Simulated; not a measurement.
# IrO2: one cell, many SCF starts, part 2 of 2

Wanted: the lowest electronic state of IrO2 in this cell. One SCF may end in a higher state, so several starts are tried. We look at IrO2: its experimental structure (space group P4_2/mnm), with 6 atoms per cell. Source: COD entry 2101854, which need not be the ambient phase.

DFT PBE, PAW, plane waves, scalar-relativistic. Earlier steps stand in the parts before.

## 4. No spin polarisation

input.yaml

```yaml
crystal:
  lattice:
    - [4.5051, 0.0, 0.0]
    - [0.0, 4.5051, 0.0]
    - [0.0, 0.0, 3.1586]
  atoms:
    - { symbol: Ir, position: [0.0, 0.0, 0.0] }
    - { symbol: Ir, position: [0.5, 0.5, 0.5] }
    - { symbol: O, position: [0.3077, 0.3077, 0.0] }
    - { symbol: O, position: [0.1923, 0.8077, 0.5] }
    - { symbol: O, position: [0.6923, 0.6923, 0.0] }
    - { symbol: O, position: [0.8077, 0.1923, 0.5] }
hamiltonian:
  xc: pbe
  pseudopotentials: { kind: paw }
basis:
  ecutwfc: 420
kpoints:
  mp_grid: { grid: [5, 5, 7] }
scf:
  occupations: { method: fermi_dirac, width: 0.05 }
  lower_state_search: "off"
output:
  forces: true
  stress: true
```

What it wrote:

```text
[... 11 lines as in an earlier run ...]
Bands: 35, of which v1, the nominal top of the filled ones, is band 29 counted from 1 (28 counted from 0)
[... 8 lines as in an earlier run ...]
Initial density: superposition of atomic densities (neutral atoms: chi_scale 0, normalization atom), corrected by the library's trained network
[... 2 lines as in an earlier run ...]
SCF iter   1: F=—  HF=-26135.234235 eV  |F-HF|=—  |Δ(HF+E_count)|=         —  Δρ=3.36e-3  dr2=4.48e-3  ethr=1.77e-3  ⟨swp⟩=5.8  Hψ=3186  notcnv=0  defer=3
preconditioner: auto → LDOS  [metal: Δε(μ)=0.022 eV  Ē_g=11.042 eV  σ=0.050 eV  W_gap=0.11  n_scr=18 (ndim 8)  ℏωp=30.1 eV  f_vac=0.033  D(μ)=4.47/eV (n_scr^D=46)  β→1.0]
SCF iter   2: F=—  HF=-26135.236800 eV  |F-HF|=—  |Δ(HF+E_count)|=   2.56e-3  Δρ=1.50e-3  dr2=6.13e-4  ethr=7.72e-6  ⟨swp⟩=2.2  Hψ=1569  notcnv=0  defer=11
SCF iter   3: F=—  HF=-26135.236791 eV  |F-HF|=—  |Δ(HF+E_count)|=   8.28e-6  Δρ=7.97e-4  dr2=4.30e-4  ethr=1.06e-6  ⟨swp⟩=2.0  Hψ=1518  notcnv=0  defer=11
SCF iter   4: F=—  HF=-26135.236711 eV  |F-HF|=—  |Δ(HF+E_count)|=   8.01e-5  Δρ=3.00e-4  dr2=3.16e-5  ethr=7.41e-7  ⟨swp⟩=2.4  Hψ=1150  notcnv=0  defer=11
SCF iter   5: F=—  HF=-26135.236600 eV  |F-HF|=—  |Δ(HF+E_count)|=   1.11e-4  Δρ=8.68e-5  dr2=3.50e-6  ethr=5.44e-8  ⟨swp⟩=2.9  Hψ=1504  notcnv=0  defer=11
SCF iter   6: F=-26135.236599 eV  HF=-26135.236599 eV  |F-HF|=4.44e-8  |Δ(HF+E_count)|=   8.06e-7  Δρ=1.41e-5  dr2=8.55e-8  ethr=1.72e-10  ⟨swp⟩=3.5  Hψ=3571  notcnv=0
SCF 1 converged in 6 iterations: F = -26135.236599 eV  dr2 = 8.55e-8
SCF converged after 6 iterations
Free energy (F): -26135.236599 eV
Harris-Foulkes:  -26135.236599 eV  (|F-HF|=4.44e-8)
Internal energy: -26135.202900 eV  (E = F + TS)
E sigma→0 (E₀):  -26135.219750 eV
Entropy (-TS):   -0.033699 eV (-5.617 meV/atom)
Fermi energy:    14.477265 eV
[... 28 lines left out: energy terms, forces, stress ...]
```

Run time: 5.2 s. Hardware: 2 threads of an x86-64 CPU, shared host; peak memory 0.37 GiB.

This is the state of step 2 again (non-magnetic), after 6 iterations.

## 5. Spin on, no moments given (the program may seed its own), plain SCF

Changes to input.yaml since step 4:

```diff
@@ -25 +25,3 @@
   stress: true
+magnetization:
+  spin_polarized: true
```

What it wrote:

```text
band count auto-derived: 38 (N_el = 58.0; filled up to band 29; 35 by the electrons, moments and atoms)
[... 11 lines as in an earlier run ...]
Bands: 38, of which v1, the nominal top of the filled ones, is band 29 counted from 1 (28 counted from 0)
[... 11 lines as in an earlier run ...]
SCF iter   1: F=—  HF=-26135.463076 eV  |F-HF|=—  |Δ(HF+E_count)|=         —  Δρ=4.65e-2 (↑4.65e-2 ↓4.65e-2)  dr2=1.92e0  dr2_m=0.00e0  M=0.000 μB ∫|m|=0.000 μB  β_m=0.30  ethr=3.10e-3  ⟨swp⟩=6.1  Hψ=3363  notcnv=0  defer=2
preconditioner: auto → Kerker (q_TF=auto, 2.683 Å⁻¹)  [metal: Δε(μ)=0.016 eV  Ē_g=13.149 eV  σ=0.050 eV  W_gap=0.08  n_scr=18 (ndim 8)  ℏωp=30.1 eV  f_vac=0.000  D(μ)=4.82/eV (n_scr^D=46)]
[... 1 line as in an earlier run ...]
SCF iter   2: F=—  HF=-26133.033353 eV  |F-HF|=—  |Δ(HF+E_count)|=    2.43e0  Δρ=6.85e-2 (↑6.85e-2 ↓4.73e-2)  dr2=1.00e0  dr2_m=1.57e0  M=3.235 μB ∫|m|=3.235 μB  ethr=3.10e-3  ⟨swp⟩=2.0  Hψ=1210  notcnv=0  defer=3
Mixer restart at iter 2: flushing history
SCF iter   3: F=—  HF=-26134.991742 eV  |F-HF|=—  |Δ(HF+E_count)|=         —  Δρ=4.82e-2 (↑3.73e-2 ↓4.82e-2)  dr2=9.39e-1  dr2_m=4.27e-1  M=1.332 μB ∫|m|=1.398 μB  β_m=0.30  ethr=1.73e-3  ⟨swp⟩=3.4  Hψ=2950  notcnv=0  defer=45
SCF iter   4: F=—  HF=-26135.033018 eV  |F-HF|=—  |Δ(HF+E_count)|=   4.13e-2  Δρ=3.69e-2 (↑2.82e-2 ↓3.69e-2)  dr2=4.98e-1  dr2_m=2.84e-1  M=1.153 μB ∫|m|=1.213 μB  β_m=0.65  ethr=1.62e-3  ⟨swp⟩=1.0  Hψ=2209  notcnv=0  defer=94
SCF iter   5: F=—  HF=-26135.205683 eV  |F-HF|=—  |Δ(HF+E_count)|=   1.73e-1  Δρ=7.64e-3 (↑7.64e-3 ↓6.03e-3)  dr2=2.12e-2  dr2_m=2.08e-2  M=0.537 μB ∫|m|=0.565 μB  β_m=0.79  ethr=8.59e-4  ⟨swp⟩=2.5  Hψ=3114  notcnv=0  defer=95
[... 6 lines left out ...]
SCF iter  11: F=—  HF=-26135.236598 eV  |F-HF|=—  |Δ(HF+E_count)|=         —  Δρ=2.34e-5 (↑2.34e-5 ↓2.34e-5)  dr2=1.98e-6  dr2_m=6.01e-15  M=-0.000 μB ∫|m|=0.000 μB  β_m=0.99  ethr=3.23e-8  ⟨swp⟩=5.0  Hψ=4577  notcnv=0  defer=140
SCF iter  12: F=—  HF=-26135.236599 eV  |F-HF|=—  |Δ(HF+E_count)|=   1.05e-6  Δρ=1.24e-5 (↑1.24e-5 ↓1.24e-5)  dr2=6.26e-7  dr2_m=2.05e-15  M=0.000 μB ∫|m|=0.000 μB  β_m=1.00  ethr=3.41e-9  ⟨swp⟩=1.8  Hψ=2348  notcnv=0  defer=140
SCF iter  13: F=-26135.236599 eV  HF=-26135.236599 eV  |F-HF|=5.00e-8  |Δ(HF+E_count)|=   4.50e-7  Δρ=5.70e-6 (↑5.70e-6 ↓5.70e-6)  dr2=8.22e-8  dr2_m=2.37e-15  M=0.000 μB ∫|m|=0.000 μB  ethr=1.72e-10  ⟨swp⟩=2.3  Hψ=6042  notcnv=0
SCF 1 converged in 13 iterations: F = -26135.236599 eV  dr2 = 8.22e-8
this state was not tested for a lower state beside it, because too few of the mixer's solves of this state at the end of the SCF gave a reading for the test (the SCF was short, the solves that were read can be of a state that the SCF has left, the mixer's history had been emptied shortly before, the bands' solves  [...]
SCF converged after 13 iterations
Magnetization: 0.0000 μB (29.0000 up, 29.0000 down)
Absolute magnetization: 0.0000 μB (∫|ρ↑−ρ↓|, with the PAW one-centre terms)
Spin contamination: 0.0000 ħ² per cell (⟨S²⟩ above its minimum at these occupations)
Per-site moments (μB) at R_I (Å): [(2.5159796082399705e-8, 0.808669162973484), (2.515979603051809e-8, 0.808669162973484), (6.480042979024908e-9, 0.808669162973484), (6.480043014943066e-9, 0.808669162973484), (6.480042997190267e-9, 0.808669162973484), (6.480042929629336e-9, 0.808669162973484)]
Free energy (F): -26135.236599 eV
Harris-Foulkes:  -26135.236599 eV  (|F-HF|=5.00e-8)
Internal energy: -26135.202903 eV  (E = F + TS)
E sigma→0 (E₀):  -26135.219751 eV
Entropy (-TS):   -0.033696 eV (-5.616 meV/atom)
Fermi energy:    14.477327 eV
[... 28 lines left out: energy terms, forces, stress ...]
```

Wall time 11 s (2 threads of an x86-64 CPU, shared host); peak memory 0.4 GiB.

This is the state of step 2 again (non-magnetic), after 13 iterations.

## 6. Parallel moments scaled by 1.5, plain SCF

Changes to input.yaml since step 5:

```diff
@@ -6,4 +6,4 @@
   atoms:
-    - { symbol: Ir, position: [0.0, 0.0, 0.0] }
-    - { symbol: Ir, position: [0.5, 0.5, 0.5] }
+    - { symbol: Ir, position: [0.0, 0.0, 0.0], spin: 1.5 }
+    - { symbol: Ir, position: [0.5, 0.5, 0.5], spin: 1.5 }
     - { symbol: O, position: [0.3077, 0.3077, 0.0] }
@@ -12,2 +12,4 @@
     - { symbol: O, position: [0.8077, 0.1923, 0.5] }
+magnetization:
+  spin_polarized: true
 hamiltonian:
@@ -25,3 +27 @@
   stress: true
-magnetization:
-  spin_polarized: true
```

What it wrote:

```text
[... 11 lines as in an earlier run ...]
Bands: 37, of which v1, the nominal top of the filled ones, is band 29 counted from 1 (28 counted from 0)
[... 10 lines as in an earlier run ...]
Starting moments: Σ|m| = 3 μB on 2 of 6 sites
[... 2 lines as in an earlier run ...]
SCF iter   1: F=—  HF=-26135.010389 eV  |F-HF|=—  |Δ(HF+E_count)|=         —  Δρ=7.74e-2 (↑5.77e-2 ↓7.74e-2)  dr2=1.88e0  dr2_m=1.47e0  M=0.807 μB ∫|m|=0.926 μB  β_m=0.30  ethr=3.10e-3  ⟨swp⟩=6.0  Hψ=6554  notcnv=0
preconditioner: auto → Kerker (q_TF=auto, 2.683 Å⁻¹)  [metal: Δε(μ)=0.048 eV  Ē_g=12.523 eV  σ=0.050 eV  W_gap=0.24  n_scr=18 (ndim 8)  ℏωp=30.1 eV  f_vac=0.000  D(μ)=2.59/eV (n_scr^D=18)]
[... 1 line as in an earlier run ...]
SCF iter   2: F=—  HF=-26135.051255 eV  |F-HF|=—  |Δ(HF+E_count)|=   4.09e-2  Δρ=5.50e-2 (↑4.36e-2 ↓5.50e-2)  dr2=9.16e-1  dr2_m=7.91e-1  M=0.716 μB ∫|m|=0.808 μB  β_m=0.30  ethr=3.10e-3  ⟨swp⟩=1.5  Hψ=2261  notcnv=0
SCF iter   3: F=—  HF=-26135.076803 eV  |F-HF|=—  |Δ(HF+E_count)|=   2.55e-2  Δρ=2.98e-2 (↑2.98e-2 ↓2.66e-2)  dr2=1.05e-1  dr2_m=4.28e-1  M=0.630 μB ∫|m|=0.701 μB  β_m=0.30  ethr=1.58e-3  ⟨swp⟩=2.9  Hψ=3127  notcnv=0  defer=24
SCF iter   4: F=—  HF=-26135.143251 eV  |F-HF|=—  |Δ(HF+E_count)|=   6.64e-2  Δρ=2.09e-2 (↑2.09e-2 ↓1.99e-2)  dr2=1.89e-2  dr2_m=2.38e-1  M=0.565 μB ∫|m|=0.620 μB  β_m=0.30  ethr=1.80e-4  ⟨swp⟩=2.7  Hψ=3173  notcnv=0  defer=122
SCF iter   5: F=—  HF=-26135.180247 eV  |F-HF|=—  |Δ(HF+E_count)|=   3.70e-2  Δρ=1.56e-2 (↑1.56e-2 ↓1.50e-2)  dr2=1.02e-2  dr2_m=1.33e-1  M=0.513 μB ∫|m|=0.557 μB  β_m=0.30  ethr=3.26e-5  ⟨swp⟩=1.0  Hψ=1654  notcnv=0  defer=122
SCF iter   6: F=—  HF=-26135.204573 eV  |F-HF|=—  |Δ(HF+E_count)|=   2.43e-2  Δρ=1.16e-2 (↑1.12e-2 ↓1.16e-2)  dr2=1.57e-3  dr2_m=7.54e-2  M=0.471 μB ∫|m|=0.505 μB  β_m=0.30  ethr=1.76e-5  ⟨swp⟩=2.0  Hψ=2740  notcnv=0  defer=122
SCF iter   7: F=—  HF=-26135.216235 eV  |F-HF|=—  |Δ(HF+E_count)|=   1.17e-2  Δρ=8.74e-3 (↑8.49e-3 ↓8.74e-3)  dr2=2.97e-4  dr2_m=4.36e-2  M=0.435 μB ∫|m|=0.462 μB  β_m=0.30  ethr=2.71e-6  ⟨swp⟩=2.0  Hψ=2515  notcnv=0  defer=122
Mixer restart at iter 7: flushing history
spin-set hold released at iteration 7 (site moments contracting): the magnetisation degrees of freedom join the quasi-Newton model from the next iteration; the mixer history was flushed
SCF iter   8: F=—  HF=-26135.222873 eV  |F-HF|=—  |Δ(HF+E_count)|=   6.64e-3  Δρ=6.68e-3 (↑6.55e-3 ↓6.68e-3)  dr2=1.94e-4  dr2_m=2.57e-2  M=0.404 μB ∫|m|=0.426 μB  β_m=0.65  ethr=5.11e-7  ⟨swp⟩=2.0  Hψ=2471  notcnv=0  defer=122
SCF iter   9: F=—  HF=-26135.234390 eV  |F-HF|=—  |Δ(HF+E_count)|=   1.15e-2  Δρ=1.37e-3 (↑1.37e-3 ↓1.31e-3)  dr2=4.27e-5  dr2_m=1.04e-3  M=0.257 μB ∫|m|=0.264 μB  β_m=0.82  ethr=3.34e-7  ⟨swp⟩=3.1  Hψ=3338  notcnv=0  defer=122
SCF iter  10: F=—  HF=-26135.235667 eV  |F-HF|=—  |Δ(HF+E_count)|=   1.28e-3  Δρ=9.01e-4 (↑8.33e-4 ↓9.01e-4)  dr2=3.56e-5  dr2_m=4.33e-4  M=0.185 μB ∫|m|=0.190 μB  β_m=0.91  ethr=7.36e-8  ⟨swp⟩=3.0  Hψ=3449  notcnv=0  defer=122
SCF iter  11: F=—  HF=-26135.236568 eV  |F-HF|=—  |Δ(HF+E_count)|=   9.01e-4  Δρ=6.21e-4 (↑6.21e-4 ↓3.34e-4)  dr2=2.27e-4  dr2_m=8.34e-5  M=0.076 μB ∫|m|=0.078 μB  β_m=0.89  ethr=6.14e-8  ⟨swp⟩=3.0  Hψ=3775  notcnv=0  defer=122
[... 4 lines left out ...]
SCF iter  15: F=-26135.236599 eV  HF=-26135.236599 eV  |F-HF|=7.33e-9  |Δ(HF+E_count)|=   1.31e-7  Δρ=5.67e-6 (↑4.71e-6 ↓5.67e-6)  dr2=6.33e-9  dr2_m=1.31e-8  M=0.001 μB ∫|m|=0.001 μB  β_m=0.95  ethr=1.72e-10  ⟨swp⟩=4.0  Hψ=5583  notcnv=0
iter 16 did not close the SCF: its close was put off for a magnetic moment that had not settled (scf_convergence_deferred on its scf_iter line)
SCF iter  16: F=-26135.236599 eV  HF=-26135.236599 eV  |F-HF|=1.06e-9  |Δ(HF+E_count)|=   3.19e-8  Δρ=2.04e-6 (↑1.82e-6 ↓2.04e-6)  dr2=2.92e-10  dr2_m=1.98e-9  M=0.000 μB ∫|m|=0.000 μB  β_m=0.98  ethr=1.09e-11  ⟨swp⟩=1.7  Hψ=5210  notcnv=0
SCF iter  17: F=-26135.236599 eV  HF=-26135.236599 eV  |F-HF|=1.46e-11  |Δ(HF+E_count)|=   5.69e-9  Δρ=1.86e-7 (↑1.54e-7 ↓1.86e-7)  dr2=4.81e-12  dr2_m=1.44e-11  M=0.000 μB ∫|m|=0.000 μB  ethr=1.00e-12  ⟨swp⟩=1.0  Hψ=5600  notcnv=0
WARN: the starting moments were not kept: the SCF closed with an absolute magnetisation of 4.1e-5 μB, where they sum to 3 μB in size (2 sites). That is at most 0.1 of that sum. Measured as dr2_m measures the in/out step, that magnetisation stands 3.6e-10 eV from none, at or under the dr2_threshold of 1.0e-7 eV: it is no larger than a step whose dr2_m would equal this threshold. The system may hold no moment; this SCF shows only that its start led to no more than that. To try another start: raise the starting moments (crystal.atoms[].spin, magnetization.per_species, magnetization.initial_magnetization, or on a non-collinear deck that types none of these the spinor_matrix: blocks that start its atoms; where the total moment is fixed, keep their sum and leave initial_magnetization as it is; typed ones take the place of any that the run laid by itself, positive ones on a crystal's lanthanoids without a Hubbard term where scf.initial_density.shell_occupations: [] is typed) or, if the notice of its spin-set hold's release reads "site moments contracting" or "site moments show no strong build", lengthen the hold (scf.mixing.spin_hold: { on: { confirm: 4 } }). Each may lead to a state that holds a moment. A second SCF, from the converged charge density, with the starting moments and any scf.initial_density.shell_occupations laid on it anew, would have followed, and was not run: the deck does not ask for one (magnetization.retry_lost_moments is false, the default). To let it run, set magnetization.retry_lost_moments: true and run the deck again, where that key's refused combinations let it; where memory then withholds it, that run's warning says so.
SCF 1 converged in 17 iterations: F = -26135.236599 eV  dr2 = 4.81e-12
SCF converged after 17 iterations
Magnetization: 0.0000 μB (29.0000 up, 29.0000 down)
Absolute magnetization: 0.0000 μB (∫|ρ↑−ρ↓|, with the PAW one-centre terms)
Spin contamination: 0.0000 ħ² per cell (⟨S²⟩ above its minimum at these occupations)
Per-site moments (μB) at R_I (Å): [(8.843400789847492e-6, 0.808669162973484), (8.843400789849323e-6, 0.808669162973484), (3.4602396538034634e-6, 0.808669162973484), (3.460239653804999e-6, 0.808669162973484), (3.460239653773929e-6, 0.808669162973484), (3.4602396537932587e-6, 0.808669162973484)]
Free energy (F): -26135.236599 eV
Harris-Foulkes:  -26135.236599 eV  (|F-HF|=1.46e-11)
Internal energy: -26135.202902 eV  (E = F + TS)
E sigma→0 (E₀):  -26135.219751 eV
Entropy (-TS):   -0.033697 eV (-5.616 meV/atom)
Fermi energy:    14.477273 eV
[... 28 lines left out: energy terms, forces, stress ...]
```

Run time: 16 s. Hardware: 2 threads of an x86-64 CPU, shared host; peak memory 0.4 GiB.

The run ends in the same state as step 2 (non-magnetic); it took 17 iterations.

## 7. The runs side by side

| step | iterations | state | moments of Ir1 Ir2 (μB) | total (μB) | gap (eV) | pressure (GPa) | above lowest (meV/atom) |
| --- | --- | --- | --- | --- | --- | --- | --- |
| 2 | 17 | 1 | 0.00 0.00 | 0.00 | none | 5.1 | 0.0 |
| 3 | 17 | 1 | 0.00 0.00 | 0.00 | none | 5.1 | 0.0 |
| 4 | 6 | 1 | 0.00 0.00 | 0.00 | none | 5.1 | 0.0 |
| 5 | 13 | 1 | 0.00 0.00 | 0.00 | none | 5.1 | 0.0 |
| 6 | 17 | 1 | 0.00 0.00 | 0.00 | none | 5.1 | 0.0 |

States are numbered from the lowest. Starts by step: 2 parallel moments, plain SCF; 3 opposed moments +-, plain SCF; 4 no spin polarisation; 5 spin on, no moments given (the program may seed its own), plain SCF; 6 parallel moments scaled by 1.5, plain SCF.

The 5 runs of this session took 66 s in all, from 5.2 s to 20 s each.

Decimal logarithm of the largest residual (eV) by iteration, counted through all cycles of a run:

```
iteration  step 2  step 3  step 4  step 5  step 6
        1     0.3     0.3    -2.3     0.3     0.3
        2     0.0     0.0    -3.2     0.2     0.0
        3    -0.7    -0.7    -3.4     0.0    -0.4
        4    -1.0    -1.0    -4.5    -0.3    -0.6
        5    -1.2    -1.2    -5.5    -1.7    -0.9
        7    -1.7    -1.6       -    -2.9    -1.4
        8    -2.0    -1.8       -    -3.6    -1.6
       10    -3.6    -4.3       -    -4.7    -3.4
       11    -4.4    -5.5       -    -5.7    -3.6
       13    -5.8    -6.6       -    -7.1    -5.7
       14    -6.6    -6.4       -       -    -6.5
       16    -9.1    -8.1       -       -    -8.7
       17   -11.2    -8.9       -       -   -10.8
```

## 8. Summary of results

What follows sums up all 2 parts.

```
         quantity                    value
  distinct states  1 from 5 converged runs
     lowest state             non-magnetic
     total moment         0.00 μB per cell
gap on the k-mesh                     none
         pressure                  5.1 GPa
    largest force               0.086 eV/Å
```

In words: 5 runs converged, all to one state. Spin polarisation gains nothing here: every starting moment dies out. These are lowest states among those tried, not proven ground states.
